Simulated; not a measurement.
## AgPt$_{3}$ (Pm-3m): electronic heat capacity and spin susceptibility from the density of states

All numbers below come from an electronic-structure code, DFT PBEsol, scalar-relativistic, plane waves, PAW.

Settings: cutoff 420 eV, Γ-centred mesh 10×10×10 on the computed 4-atom cell, Gaussian smearing of 0.10 eV; no spin polarisation.

Relaxed cell: Pm-3m, a = 3.940 Å, b = 3.940 Å, c = 3.940 Å, α = 90.00°, β = 90.00°, γ = 90.00°, 4 atoms in the primitive cell. Whether it is the stable form of this composition wasn't checked.

The density of states at the Fermi level is 4.670 states/eV in the cell of 4 atoms (1 formula unit; both spins, tetrahedra on a 15×15×15 mesh). Averaged over bins of 0.1 eV the density runs from 2.8 to 3.9 states/eV within 0.2 eV of the Fermi level, so the figure hangs on the exact place of that level.

Question: What Sommerfeld coefficient and Pauli susceptibility does this give?

Answer: Per formula unit N(E_F) = 4.670 states/eV. γ = (π²/3) k_B² N(E_F) N_A = 2.357 mJ/(mol K²) per state/eV, so γ = 11.0 mJ/(mol K²), a mole of formula units. χ_P = μ_B² N(E_F) N_A = 3.23×10⁻⁵ emu/mol per state/eV gives 15.1×10⁻⁵ emu/mol. This is the bare band result: a measured γ of the same phase is as a rule larger by a factor 1 + λ from phonons and spin fluctuations, the spin part of χ is larger by the Stoner factor, and a measured χ also holds orbital and core terms. N(E_F) at one energy is sensitive to the mesh where the density of states has sharp peaks.

Spin-orbit coupling is left out, which matters for the bands of heavy elements.

A run of the PBEsol single point behind this (4 atoms in its input) took 46 s (wall time) on one thread of Arm Neoverse V1, with a peak memory of 0.45 GiB. Launch command: `dft run input.yaml --threads 1 --pin off --max-ram 2560MiB --backend cpu --events-out ev --progress --plain --runs-dir out`. The host was shared, so the time is rough. The program was a development build.
